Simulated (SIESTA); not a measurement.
Runs of SIESTA 5.4.2 on Cu2RhO2. The cell holds a slab with vacuum, 5 atoms: a = 3.075 Å, b = 3.075 Å, c = 20.722 Å, α = 90.00°, β = 90.00°, γ = 120.00°. 

```csv
potentials or basis,gap on the mesh (eV),largest force (eV/Å)
"PseudoDojo 0.4 standard (PBE files), TZP (energy shift 0.003 Ry; two zetas on semicore shells)",none,(a)
"PseudoDojo 0.4 standard (PBE files), DZP (energy shift 0.003 Ry; two zetas on semicore shells)",none,1.01
"PseudoDojo 0.4 standard (PBE files), DZDP (energy shift 0.003 Ry; two zetas on semicore shells)",none,1.05
"PseudoDojo 0.4 standard (PBE files), SZP (energy shift 0.003 Ry)",none,1.22
"PseudoDojo 0.4 standard (PBE files), SZ (energy shift 0.003 Ry)",none,1.59
"PseudoDojo 0.4 standard (PBE files), TZDP (energy shift 0.003 Ry; two zetas on semicore shells)",none,(b)
"PseudoDojo 0.4 standard (PBE files), DZ (energy shift 0.003 Ry; two zetas on semicore shells)",none,0.98
```

Alike in all rows: task single point; level PBE; no spin polarisation; cell as given; k mesh 10 × 10 × 1; smearing fermi-dirac 0.05 eV; grid cutoff 800 Ry; energy shift 0.003 Ry.

**Question.** Fill in the values left out.

**Answer.** (a) 0.91; (b) 0.99.

Caveats: the basis of atomic orbitals isn't converged, which shifts pressures, moduli and gaps; an odd number of electrons without spin polarisation forces a metal; a magnetic or distorted state may lie lower; the run has no spin polarisation; semilocal functionals often make such compounds metallic where correlation or magnetic order opens a gap, which also shifts bond lengths; the basis has no polarisation orbitals (some runs).

A k mesh can miss the band edges, and the runs leave out spin-orbit coupling on Rh.

A gap of «none» marks a metal or a gap under the smearing width.

Run times: 7 timed runs behind this (PBE single point; inputs of 5 atoms) took 22 s to 2.6 min of wall time each (median 68 s), on one thread of Arm Neoverse V2. Launch command of the longest: `siesta < Cu2RhO2.fdf > Cu2RhO2.out 2>&1`. The hosts were shared with other jobs.
